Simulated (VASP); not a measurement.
Input of a VASP 6.6.1 run:

The input INCAR:

```
ALGO = Normal
EDIFF = 1E-7
EDIFFG = -0.005
ENCUT = 600
GGA = PE
IBRION = 2
ISIF = 3
ISMEAR = 1
IVDW = 12
LASPH = T
LCHARG = F
LREAL = F
LWAVE = F
NELM = 80
NSW = 90
PREC = Accurate
SIGMA = 0.1
```

KPOINTS

```
k-points
0
Gamma
  12 12 7
```

File POSCAR:

```
Te2Pd                                   
1.0
    4.0460452077      0.0000000000      0.0000000000
   -2.0230226038      3.5039779347     -0.0000000000
   -0.0000000000      0.0000000000      5.0323470066
  Te              Pd            
     2     1
Direct
     0.3333333332999970    0.6666666667000030    0.2727226114493231
     0.6666666667000030    0.3333333332999970    0.7272773885506770
     0.0000000000000000    0.0000000000000000    0.0000000000000000
```

Potentials or basis: VASP PAW PBE potentials, release 64 (Te, Pd).

Launch:

```sh
$ cat potpaw_PBE.64/Te/POTCAR potpaw_PBE.64/Pd/POTCAR > POTCAR
$ mpirun -np 1 vasp_std > vasp.out
```

What does it give for the space group after relaxing (to 0.05 Å)?

P-3m1 (No. 164).

Estimate the relaxed cell.

a = 4.048 Å, b = 4.048 Å, c = 5.035 Å, α = 90.00°, β = 90.00°, γ = 120.00°.

Predict the relaxed volume.

23.81 Å³/atom.

Predict the band gap on the k mesh.

none (metal or under the smearing width).

Forces in eV/Å, atoms in the order of the input:
```
Te   0.000  0.000 -0.005
Te   0.000  0.000  0.005
Pd   0.000  0.000  0.000
```

Caveat: pairwise dispersion overbinds metals, which lowers pressure and volume. The run has no spin-orbit coupling, so splittings on Te are missing.

The PBE+D3(BJ) cell relaxation behind this (3 atoms in its input) needed 4.1 min of wall time on one MPI rank of Intel Xeon 6975P-C (Granite Rapids). The host was shared with other jobs, which can slow a run.
